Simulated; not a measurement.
Layered crystal of SbAs, relaxed:

```cif
data_structure
_symmetry_space_group_name_H-M 'R3m:H'
_symmetry_Int_Tables_number 160
_cell_length_a 4.0591
_cell_length_b 4.0591
_cell_length_c 10.5133
_cell_angle_alpha 90.000
_cell_angle_beta 90.000
_cell_angle_gamma 120.000
_cell_volume 150.02
loop_
_atom_site_label
_atom_site_type_symbol
_atom_site_symmetry_multiplicity
_atom_site_Wyckoff_symbol
_atom_site_fract_x
_atom_site_fract_y
_atom_site_fract_z
_atom_site_occupancy
Sb1 Sb 3 a 0.66667 0.33333 0.09931 1
As1 As 3 a 0.00000 0.00000 0.23403 1
```

The calculation used DFT PBE+D3(BJ), scalar-relativistic, plane waves, PAW. Cutoff 420 eV; k points 12×12×12 on the computed 2-atom cell (Γ-centred); Gaussian smearing, width 0.10 eV; no spin polarisation.

Q: What does it cost to take out one layer and relax it free-standing?

A: 38.8 meV/Å² (277 meV/atom). The layer's area changes by -11.3 %. The layer is isolated along c and computed on a 9×9×1 mesh.

Gaps are read on the k meshes alone.

Spin-orbit coupling is left out, which matters for the bands of heavy elements. An odd mesh misses points on the zone edge, so a gap read on it can be too wide.

Of two of the runs behind this (PBE+D3(BJ) cell relaxation; inputs of 2 atoms), the shorter took 28 s of wall time and the longer 33 s, on 1 to 2 threads of Intel Xeon 6975P-C (Granite Rapids) or Intel Xeon Platinum 8488C (Sapphire Rapids). The hosts were shared, and the program was a development build.
